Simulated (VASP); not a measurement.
**Zn2CuNi under changes of volume**

One of the cells (12.293 Å³/atom); the others are scaled copies at fixed shape and fractional positions:

```
CELL_PARAMETERS angstrom
2.77413 0.00000 0.00000
0.00000 2.77413 0.00000
0.00000 0.00000 6.38966
ATOMIC_POSITIONS crystal
Zn 0.50000 0.50000 0.74136
Zn 0.50000 0.50000 0.25864
Cu 0.00000 0.00000 0.00000
Ni 0.00000 0.00000 0.50000
```

The cell comes from a database or a generator and needn't be the stable form of this composition.

| Quantity | Value |
| --- | --- |
| Program | VASP 6.6.1 |
| Functional | PBE |
| Potentials or basis | VASP PAW PBE potentials, release 64 (Zn, Cu, Ni) |
| Cutoff | 520 eV |
| k mesh | 10 × 10 × 4 |
| Occupations | fermi-dirac, width 0.05 eV |
| Spin | collinear spin, ferromagnetic start |
| Starting moments | [0.0, 0.0, 0.6, 1.0] μB |

| volume (Å³/atom) | energy over the lowest point (meV/atom) | pressure (GPa) | largest force (eV/Å) |
| --- | --- | --- | --- |
| 11.329 | 64.70 | 18.0 | 0.175 |
| 11.570 | 40.87 | 13.8 | 0.134 |
| 11.811 | ? | ? | ? |
| 12.293 | 3.22 | 3.5 | 0.034 |
| 12.534 | 0.00 | 0.8 | 0.005 |
| 12.775 | 0.62 | -1.6 | 0.021 |

Task: What does the run at 11.811 Å³/atom give?

Result: Energy over the lowest point 23.11 meV/atom; pressure 9.9 GPa; largest force 0.097 eV/Å.

Worked out: A Birch-Murnaghan fit of order 3 (a polynomial in V^(-2/3)) to the other rows has its minimum at 12.61 Å³/atom with B0 = V·E''(V) = 129 GPa and B' = 4.9 at fixed shape and positions, which overstates the stiffness. It gives 23.11 meV/atom at 11.811 Å³/atom, against the run's 23.11, and -dE/dV = 9.9 GPa, against 9.9.

Energies are extrapolated to zero smearing.

Timing: 6 timed runs behind this (PBE equation of state; inputs of 4 atoms) took 2.8 to 3.3 min of wall time each (median 3 min), on one MPI rank of Intel Xeon Platinum 8488C (Sapphire Rapids). Launch command: `mpirun -np 1 vasp_std > vasp.out`. The hosts were shared, so the times are rough.
